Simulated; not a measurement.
Crystal: TiS.

```
Ti S
1.0
     3.26717    0.00000    0.00000
    -1.63359    2.82945    0.00000
     0.00000    0.00000    3.21706
Ti S
1 1
Cartesian
  1.6336 0.9432 0.0000
  0.0000 0.0000 1.6085
```

The cell comes from a database or a generator and needn't be the stable form of this composition.

Program: an electronic-structure code. Alike in all runs: task band structure; cell as given.

Task: Order these runs on this cell by their pressure, lowest first.
A. level PBEsol+D3(BJ)+U; potentials or basis all-electron LAPW, inner shells corrected to Dirac's equation; spin collinear, ferromagnetic start; U Ti d U = 2 eV; k mesh 9 × 9 × 8; cutoff (eV) 244; smearing fermi-dirac 0.15 eV; start of the occupations auto; double counting fll; hubbard projectors ortho-atomic; basis error allowed 0.001 eV/atom
B. level PBE-PBEsol; potentials or basis all-electron LAPW, scalar-relativistic; spin non-collinear, ferromagnetic start; k mesh 7 × 7 × 6; cutoff (eV) 264; smearing gaussian 0.05 eV; basis error allowed 0.0005 eV/atom
C. level r2SCAN+D3(BJ)+U; potentials or basis all-electron LAPW, scalar-relativistic; spin off; U Ti d U = 2 eV; k mesh 9 × 9 × 8; cutoff (eV) 225; smearing fermi-dirac 0.1 eV; start of the occupations auto; double counting fll; hubbard projectors ortho-atomic; basis error allowed 0.002 eV/atom

Result: A (-8.2 GPa), C (-0.4 GPa), B (1.7 GPa).

Caveats: U is the effective U less J, on atomic orbitals that reach past the spheres (some runs); pairwise dispersion overbinds metals, which lowers pressure and volume (some runs); the starting moments weren't kept (some runs); the k mesh is thin for a metal, which can move the energy by tens of meV per atom (some runs); U without spin polarisation on a metal has little footing (some runs); the dispersion damping was fitted for another functional or another form of the correction (some runs).

Wall times with 2 atoms in the input: r2SCAN+D3(BJ)+U band structure, 17 s on one thread of Intel Xeon Platinum 8488C (Sapphire Rapids); PBE-PBEsol band structure, 58 s on one thread of Intel Xeon Platinum 8488C (Sapphire Rapids); PBEsol+D3(BJ)+U band structure, 95 s on one thread of Intel Xeon Platinum 8375C (Ice Lake). Launch command: `dft run input.yaml --threads 1 --pin off --max-ram 2560MiB --backend cpu --events-out ev --progress --plain --runs-dir out`. The times give a sense of scale, and aren't a controlled comparison. The hosts were shared, so the times are rough. The program was a development build.
